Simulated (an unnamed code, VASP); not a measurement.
## SnS2 (Berndtite-2T), level by level in two programs

```
Sn S
1.0
     3.66310    0.00000    0.00000
    -1.83155    3.17234    0.00000
     0.00000    0.00000    5.90686
Sn S
1 2
Direct
  0.00000 0.00000 0.00000
  0.66667 0.33333 0.75000
  0.33333 0.66667 0.25000
```

Change from the starting cell: volume scaled by 1.02.

Single points on this cell with VASP 6.6.1 and the unnamed code. Each row is one pair of runs. Alike in all rows: spin: off; k mesh: 8 × 8 × 5; smearing: fermi-dirac, width 0.05 eV; VASP's potentials, cutoff: VASP PAW PBE potentials, release 64 (Sn_d, S), 520 eV.

```tsv
level	unnamed code's potentials, cutoff	gap on the k mesh at the Fermi level (eV), VASP	gap on the k mesh at the Fermi level (eV), the unnamed code	least direct gap on the mesh (eV), VASP	least direct gap on the mesh (eV), the unnamed code	pressure (GPa), VASP	pressure (GPa), the unnamed code
PBE	unnamed-code PAW earlier set, 770 eV	1.43	1.42	1.89	1.86	2.4	2.6
PBE	PseudoDojo stringent (PBE files), 1388 eV	1.43	1.41	1.89	1.85	2.4	2.6
PBE	unnamed-code PAW, 420 eV	1.43	1.42	1.89	1.85	2.4	2.6
PBE	unnamed-code NC with PseudoDojo standard (PBE files), 980 eV	1.43	1.42	1.89	1.86	2.4	2.5
PBEsol	unnamed-code PAW, 420 eV	1.34	1.33	1.78	1.75	-0.5	-0.5
```

Gap on the k mesh at the fermi level (eV): the two programs differ by at most 0.02; least direct gap on the mesh (eV): the two programs differ by at most 0.039; pressure (GPa): the two programs differ by at most 0.19.

Caveats: spin-orbit coupling is left out, which moves the levels of the heavy elements (some rows); this functional lacks dispersion, which binds the layers, so the pressure and a relaxed spacing across them are unreliable (some rows); an odd mesh through Γ misses points on the zone boundary, where band edges often lie (VASP); the PAW data sets were made with another functional, which shifts forces and pressure a little (VASP); odd divisions of the mesh miss points on the zone boundary, where band edges often lie, so the gap on the mesh can be too wide (unnamed code); the PAW data sets come from PBE, with cores solved anew for the run's functional, which leaves a small shift of forces and pressure (unnamed code).

Wall times: PBEsol single point in the unnamed code, 2.9 s on one thread; PBE single point in the unnamed code (4 runs), 2.2 to 4.4 s each on 1 to 2 threads. They ran on various Intel Xeon processors. The times give a sense of scale, and aren't a controlled comparison. The hosts were shared with other jobs. The unnamed code was a development build.
